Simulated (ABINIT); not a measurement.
Input of an ABINIT 10.8.3 (patched build) run:

Contents of run.abi:

```
# Pseudopotentials
pp_dirpath "./"
pseudos "As.upf, Ga.upf"

# Structure
acell 3*1.0 Angstrom
rprim
     3.9935904432     0.0000000000     0.0000000000
    -1.9967952216     3.4585507761     0.0000000000
     0.0000000000     0.0000000000     6.5861091900
ntypat 2
znucl 33 31
natom 4
typat 1 1 2 2
xcart
     3.7733960962     2.1785712514    10.8779517194
    -0.0000000004     4.3571425035     4.6549804214
     3.7733960962     2.1785712514     6.2227734075
    -0.0000000004     4.3571425035    12.4457447055

# Plane-wave basis
ecut 42.0

# k points
kptopt 1
ngkpt 6 6 3
nshiftk 1
shiftk 0.0 0.0 0.0

# Exchange and correlation
ixc 11

# Bands and occupations
nband 34
occopt 3
tsmear 0.00183747

# SCF cycle
nstep 100
tolvrs 1.0e-10

# Output
iomode 3
prtwf 0
prteig 0
prtebands 0
enunit 2
prtvol 2
prtden 1
prtvha 1
prtvclmb 1
prtpot 1
prtelf 1
```

Potentials or basis: unnamed-code NC PBE.

Run with:

```bash
$ abinit run.abi > log 2>&1
```

What does it give for the largest force?

0.018 eV/Å.

Estimate the pressure.

2.8 GPa.

What does it give for the band gap on the k mesh?

0.47 eV, direct.

Forces on the atoms (eV/Å):
```
As   0.000  0.000 -0.018
As   0.000  0.000 -0.018
Ga   0.000  0.000  0.018
Ga   0.000  0.000  0.018
```

As with any semilocal functional, this PBE gap is likely too small.

The PBE single point behind this (4 atoms in its input) took 5 min on one thread of Intel Xeon at 2.7 GHz. The host was shared, so the time is rough.
